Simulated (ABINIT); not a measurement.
BaO:

```xyz
2
Lattice="0.0000 2.7500 2.7500 2.7500 0.0000 2.7500 2.7500 2.7500 0.0000" Properties=species:S:1:pos:R:3 pbc="T T T"
Ba    0.0000    0.0000    0.0000
O     2.7500    2.7500    2.7500
```

Base run:

| Quantity | Value |
| --- | --- |
| Program | ABINIT 10.8.3 (patched build) |
| Functional | PBE |
| Potentials or basis | PseudoDojo NC SR PBE v0.4.1 standard |
| Cutoff | 952 eV |
| k mesh | 6 × 6 × 6 |
| Occupations | fixed |
| Spin | no spin polarisation |

Its results: band gap on the k mesh 1.94 eV, direct.

**Question.** The run is repeated on the same cell with these changes: functional from PBE to HSE06. What comes out?

**Answer.** Band gap on the k mesh 3.13 eV, direct.

HSE06 gives the wider gap, since exact exchange removes part of the self-interaction.

Caveats: this release of the barium file is off; spin-orbit coupling is left out, which moves the levels of the heavy elements; Libxc's HSE differs a little from that of other programs (some runs).

A k mesh can miss the band edges.

Wall-clock times with 2 atoms in the input: PBE single point, 4.4 s; HSE06 single point, 43 min. They ran on 8 MPI ranks of Arm Neoverse V1. Launch command: `mpirun --bind-to none -np 8 abinit run.abi > log 2>&1`. This isn't a like-for-like benchmark. The hosts were shared with other jobs.
